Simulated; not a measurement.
**How much do the gradients of NbPO₅ depend on the method?**

Cell: a structure deposited in the COD (the cell was measured well above room temperature), its atoms then relaxed with PBE in this cell.

Space group P4/n:1 (No. 85); a = 6.4038, c = 4.1175 Å.

| site | Wyckoff | site symmetry | x | y | z |
| --- | --- | --- | --- | --- | --- |
| Nb | 2c | 4.. | 0.5000 | 0.0000 | 0.7838 |
| P | 2b | -4.. | 0.5000 | 0.5000 | 0.5000 |
| O5 | 2c | 4.. | 0.5000 | 0.0000 | 0.2123 |
| O7 | 8g | 1 | 0.0296 | 0.1938 | 0.2839 |

One atom of each set is listed.

First run. Computed with an electronic-structure code: DFT, PBE, plane waves and PAW, scalar-relativistic, 420 eV cutoff, Γ-centred 4×4×6 k-points, Fermi–Dirac smearing 0.02 eV.

```json
{"site": "Nb", "V_zz (10²¹ V/m²)": "0.30", "η": "0.00"}
{"site": "P", "V_zz (10²¹ V/m²)": "1.14", "η": "0.00"}
{"site": "O5", "V_zz (10²¹ V/m²)": "-0.39", "η": "0.00"}
{"site": "O7", "V_zz (10²¹ V/m²)": "9.96", "η": "0.05"}
```

Second run. The same atoms and settings, except that the functional is r2SCAN and the cutoff is 500 eV.

**Question.** What does the second run give?

**Answer.** 

| site | V_zz | η | change of V_zz |
| --- | --- | --- | --- |
| Nb | 1.07 | 0.00 | +0.77 |
| P | 1.12 | 0.00 | -0.02 |
| O5 | -0.25 | 0.00 | +0.14 |
| O7 | 10.15 | 0.05 | +0.19 |

The largest change of V_zz is on Nb, from 0.30 to 1.07. In per cent, |V_zz| changes by -1 on P, +2 on O (all sites that start above 0.5).

Without spin–orbit coupling (the program notes it for Nb) the gradients can shift by some per cent, and by up to a factor of two, as the program warns.
For the second run: The largest force is 0.5 eV/Å, so the atoms aren't at the calculated equilibrium and relaxing them would move these values.

Cost: of two timed runs behind this (inputs of 14 atoms), the shorter needed 36 s of wall time and the longer 1.7 min, on one thread of Arm Neoverse V2. Launch command: `dft run input.yaml --threads 1 --pin off --max-ram 2560MiB --backend cpu --events-out ev --progress --plain --runs-dir out`. The hosts were shared, so the times are rough. The program was a development build.
